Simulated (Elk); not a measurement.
# Semilocal against TB-mBJ bands of RbCl (Pm-3m)

```
Rb Cl
1.0
     3.74000    0.00000    0.00000
     0.00000    3.74000    0.00000
     0.00000    0.00000    3.74000
Rb Cl
1 1
Direct
  0.00000 0.00000 0.00000
  0.50000 0.50000 0.50000
```

The conventional cell has a = 3.740 Å, b = 3.740 Å, c = 3.740 Å, α = 90.00°, β = 90.00°, γ = 90.00°. Around Rb (atom 1) lie 8 Cl at 3.24 Å. Cl (atom 2) is surrounded by 8 Rb at 3.24 Å.

Computed, not measured; unless marked otherwise by LDA, all-electron APW+lo in Elk 11.2.3 with local patches, scalar-relativistic. k mesh 6×6×6, Fermi-Dirac smearing of 0.027 eV, RKmax 7.5. Cell and positions are as listed in the database, not relaxed.

(1) The LDA gap on a 12×12×12 mesh is 5.310 eV. What does the TB-mBJ potential give (12×12×12 mesh)?

(2) How do the optical peaks compare (independent particles; heights depend on the line widths given, and the highest peak can be another feature in each run)?

(3) How do the band masses compare? Directions are Cartesian, branches that no parabola fits are left out, and branches are counted from each run's own edge, so equal numbers needn't be the same band.

(4) On TB-mBJ bands, with local fields and a 8×8×8 mesh, what does TDDFT give with the bootstrap kernel?

(5) How do the TB-mBJ gap and conduction levels move with ln V (eV, read on the k mesh of the ground-state run, against the valence maximum; volume scaled by ±2 % with shape and fractional positions held)?

(6) And with spin-orbit coupling (8×8×8 mesh, c = 1.356)?

Results:

(1) 7.736 eV with c = 1.356; the least direct gap is 7.779 eV.

(2) LDA:

```json
{
 "Window top": "25 eV",
 "Line width": "0.1905 eV",
 "Further gaussian width": "0.3 eV",
 "Highest eps2 peak energy x": "7.923 eV",
 "Highest eps2 peak height x": "4.558",
 "Refractive index at 1 eV, x-polarised": "1.818",
 "Refractive index at 2 eV, x-polarised": "1.839"
}
```

TB-mBJ:

```json
{
  "Window top": "25 eV",
  "Line width": "0.1088 eV",
  "Further gaussian width": "0.3 eV",
  "Highest eps2 peak energy x": "10.06 eV",
  "Highest eps2 peak height x": "4.392",
  "Refractive index at 1 eV, x-polarised": "1.636",
  "Refractive index at 2 eV, x-polarised": "1.647"
}
```

(3) LDA:

| Item | Value |
| --- | --- |
| Band gap | 5.31 eV |

| side | k a (r.l.u.) | k b (r.l.u.) | k c (r.l.u.) | direction | number | level from edge (eV) | band mass (mₑ) |
| --- | --- | --- | --- | --- | --- | --- | --- |
| conduction | 0 | 0 | 0 | 100 | 1 | 0 | 0.332 |
| conduction | 0 | 0 | 0 | 110 | 1 | 0 | 0.332 |
| conduction | 0 | 0 | 0 | 111 | 1 | 0 | 0.332 |
| valence | 0.5 | 0.5 | 0 | 100 | 1 | 0 | -3.48 |
| valence | 0.5 | 0.5 | 0 | 001 | 3 | -0.935 | -1.48 |
| valence | 0.5 | 0.5 | 0 | 001 | 2 | -0.935 | -1.48 |
| valence | 0.5 | 0.5 | 0 | 001 | 1 | 0 | -0.491 |
| valence | 0.5 | 0.5 | 0 | 110 | 2 | -0.935 | 3.68 |
| valence | 0.5 | 0.5 | 0 | 110 | 1 | 0 | -3.48 |

TB-mBJ:

* Band gap: 7.736 eV

| side | k a (r.l.u.) | k b (r.l.u.) | k c (r.l.u.) | direction | number | level from edge (eV) | band mass (mₑ) |
| --- | --- | --- | --- | --- | --- | --- | --- |
| conduction | 0 | 0 | 0 | 100 | 1 | 0 | 1.19 |
| conduction | 0 | 0 | 0 | 100 | 2 | 0 | 0.407 |
| conduction | 0 | 0 | 0 | 110 | 1 | 0 | 0.803 |
| conduction | 0 | 0 | 0 | 110 | 2 | 0 | 0.487 |
| conduction | 0 | 0 | 0 | 111 | 1 | 0 | 0.607 |
| conduction | 0 | 0 | 0 | 111 | 2 | 0 | 0.607 |
| valence | 0.5 | 0.5 | 0 | 100 | 1 | 0 | -4.81 |
| valence | 0.5 | 0.5 | 0 | 001 | 3 | -0.78 | -2.09 |
| valence | 0.5 | 0.5 | 0 | 001 | 2 | -0.78 | -2.09 |
| valence | 0.5 | 0.5 | 0 | 001 | 1 | 0 | -0.689 |
| valence | 0.5 | 0.5 | 0 | 110 | 2 | -0.78 | 3.95 |
| valence | 0.5 | 0.5 | 0 | 110 | 1 | 0 | -4.81 |

(4) 

- Window top: 25 eV
- Line width: 0.1088 eV
- Further gaussian width: 0.3 eV
- Highest loss peak energy x: 22.4 eV
- Highest loss peak height x: 1.513
- Highest eps2 peak energy x: 9.308 eV
- Highest eps2 peak height x: 5.612
- Refractive index at 1 eV, x-polarised: 1.616
- Refractive index at 2 eV, x-polarised: 1.627

(5) 

```json
{
 "Gap slope": "2.49 eV",
 "TB-mBJ c slope": "0.04443"
}
```

```csv
name,level slope (eV)
Gamma,2.49
X,0.42
M,0.5
R,-4.75
```

(6) The gap on the mesh becomes 7.730 eV (second variation, which gives heavy p splittings somewhat low).

Keep in mind: no spin-orbit coupling on heavy atoms; TB-mBJ has no energy functional, levels alone carry meaning; semilocal gaps are low, and what follows the gap (onsets, screening, light masses) shifts with it; this read-out of Elk was held against a second program or published values on a few crystals only; spectra summed at the mesh points alone; TB-mBJ tends to narrow bands, so its masses often come out heavy; local fields cut at few waves; the program warns of few empty states or of its linearisation energies.

Cost: 11 timed runs behind this (inputs of 2 atoms) needed 6.2 s to 12 min of wall time each (median 17 s), on one thread of Arm Neoverse N1. Launch command: `OMP_NUM_THREADS=1 elk`. The hosts were shared with other jobs, which can slow a run.
